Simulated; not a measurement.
The system is GeI2.

```
I Ge
1.0
     4.13000    0.00000    0.00000
    -2.06500    3.57668    0.00000
     0.00000    0.00000    6.79000
I Ge
2 1
Direct
  0.66667 0.33333 0.75000
  0.33333 0.66667 0.25000
  0.00000 0.00000 0.00000
```

* Program: an electronic-structure code
* Task: relaxation of cell and atoms
* Functional: PBEsol
* Dispersion: D3(BJ)
* Potentials or basis: built-in PAW
* Cutoff: 420 eV (not typed: the program's choice for these potentials)
* k mesh: 8 × 8 × 4
* Occupations: fermi-dirac, width 0.05 eV
* Spin: no spin polarisation

At the start: volume 33.43 Å³/atom.

Question: How do energy, volume and symmetry change on relaxing?

Answer: It ends after 6 steps and the volume is 32.26 Å³/atom (-3.5 %); space group P-3m1 (No. 164, to 0.05 Å).

The path:
| step | energy change (eV) | largest force (eV/Å) | volume (Å³) |
| --- | --- | --- | --- |
| 1 | 0.0000 | 0.2973 | 100.30 |
| 2 | -0.0261 | 0.0192 | 97.70 |
| 3 | -0.0278 | 0.0244 | 96.76 |
| 4 | -0.0281 | 0.0117 | 96.67 |
| 5 | -0.0281 | 0.0020 | 96.78 |
| 6 | -0.0276 | 0.0020 | 96.78 |

Final structure:
```
CELL_PARAMETERS angstrom
4.12405 0.00000 0.00000
-2.06203 3.57153 0.00000
0.00000 0.00000 6.57096
ATOMIC_POSITIONS crystal
I 0.66667 0.33333 0.73519
I 0.33333 0.66667 0.26481
Ge 0.00000 0.00000 0.00000
```

Caveat: the plane-wave basis is chosen anew once the cell has moved, so the energies of steps on either side of that aren't comparable; the PAW data sets come from PBE, with cores solved anew for the run's functional, which leaves a small shift of forces and pressure.

The PBEsol+D3(BJ) cell relaxation behind this (3 atoms in its input) needed 21 s of wall time on 2 threads of Arm Neoverse V1, with a peak memory of 0.43 GiB. The command was `dft run input.yaml --threads 2 --pin off --max-ram 5632MiB --backend cpu --events-out ev --progress --plain --runs-dir out`. The host was shared, so the time is rough. The program was a development build.
